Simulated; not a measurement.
# BaSr: strain energy, fitted

BaSr, Cmmm, a = 4.952 Å, b = 6.876 Å, c = 6.854 Å. The structure is a Materials Project entry; whether it is the stable form wasn't checked. The program: PBE, PAW, 420 eV, Γ-centred 8×6×6 mesh on 4 atoms, Gaussian smearing 0.10 eV; no spin polarisation. Series: uniaxial strain along c, with a, b and atoms relaxed; x is the strain in per cent. y is the free energy over the unstrained cell, V0 = 58.342 Å³/atom.

| x (%) | y (meV/atom) |
| --- | --- |
| -3.0 | ? |
| -2.0 | 1.33 |
| -1.0 | 0.44 |
| 0.0 | 0.00 |
| 1.0 | 0.01 |
| 2.0 | 0.55 |

**Question.** Fit y = c2 x² + c3 x³ to the other rows, turn c2 into a modulus, and predict the missing energy.

**Answer.** Least squares on the rows shown. y = 0.2344 x² − 0.05131 x³. In eV per unit strain² c2 is 2.344; this is Young's modulus along the axis (E = ½ Y V0 ε²): 2 × 2.344 × 160.2 / (58.342) = 12.9 GPa. Energies this small carry numerical noise of a few hundredths of a meV. With a term in x⁴ added, the coefficient of x² becomes 0.2217, 5 % less, which shows how far this figure hangs on the form. At x = -3.0 the fit asked for gives 3.49 meV/atom. The run gave 2.59 meV/atom, so the fit is 0.90 meV/atom too high, 35 % of the span of the series, against an rms of 0.12 meV/atom on the fitted rows. The row lies outside the fitted range. With a term in x⁴ added, a fit to the same known rows predicts 3.65 meV/atom, no real gain.

Wall time of the runs with 4 atoms in the input, where recorded: PBE single point, 21 s; PBE cell relaxation (5 runs), 94 s to 2.5 min each. They ran on one thread (processor not recorded). Launch command of the longest: `dft run input.yaml --threads 1 --pin off --max-ram 1331MiB --backend cpu --events-out ev --progress --plain --runs-dir out`. The times give a sense of scale, and aren't a controlled comparison. The program was a development build.
